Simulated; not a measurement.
Runs of the program on MoS2. It takes space group R3m (No. 160, trigonal). The conventional cell has a = 3.160 Å, b = 3.160 Å, c = 18.450 Å, α = 90.00°, β = 90.00°, γ = 120.00°. Mo (site symmetry 3m) has 6 S at 2.39 Å as nearest neighbours. S (site symmetry 3m) is surrounded by 3 Mo at 2.39 Å. S (site symmetry 3m) is surrounded by 3 Mo at 2.39 Å. Measurements of this composition are mostly on another form, of space group No. 194.

```tsv
task	level	potentials or basis	k mesh	cutoff (eV)	smearing	basis error allowed	gap on the mesh (eV)	pressure (GPa)	largest force (eV/Å)
elastic constants	PBEsol	all-electron LAPW, scalar-relativistic	8 × 8 × 8	263	fermi-dirac 0.05 eV	0.002 eV/atom	0.99	0.4	0.26
band structure	r2SCAN	all-electron LAPW, scalar-relativistic	10 × 10 × 10	246	fermi-dirac 0.05 eV	0.002 eV/atom	1.06	(a)	0.36
band structure	LDA	all-electron LAPW, scalar-relativistic	10 × 10 × 10	246	fermi-dirac 0.05 eV	0.002 eV/atom	(b)	(c)	0.09
single point	PBEsol	all-electron LAPW, scalar-relativistic	6 × 6 × 6	246	fermi-dirac 0.03 eV	0.002 eV/atom	0.90	0.4	0.27
band structure	PBEsol	all-electron LAPW, scalar-relativistic	10 × 10 × 10	246	fermi-dirac 0.05 eV	0.002 eV/atom	0.91	0.4	0.26
dielectric tensor	PBEsol	all-electron PAW datasets made for the crystal	10 × 10 × 10	340	fixed	-	0.91	-	-
phonons	PBEsol	all-electron LAPW, scalar-relativistic	10 × 10 × 10	263	fermi-dirac 0.05 eV	0.002 eV/atom	0.91	-	0.26
```

Alike in all rows: no spin polarisation; cell as given.

Problem. Fill in the values left out.

Solution. (a) 4.2; (b) 0.88; (c) -2.4.

A k mesh can miss the band edges, and the runs leave out spin-orbit coupling on Mo.

The runs don't all hold the same shells in valence.

Runs at the PBE level aren't shown here.

Run times: 7 timed runs behind this needed 11 s to 7.9 min of wall time each (median 55 s), on 2 threads of Arm Neoverse V2. Of these: PBEsol single point (3 atoms), 11 s; LDA band structure (3 atoms), 50 s; PBEsol band structure (3 atoms), 51 s; r2SCAN band structure (3 atoms), 55 s; PBEsol elastic-constant run (3 atoms), 4.5 min; PBEsol phonon run, 7.9 min. This isn't a like-for-like benchmark. The hosts were shared, and the program was a development build.
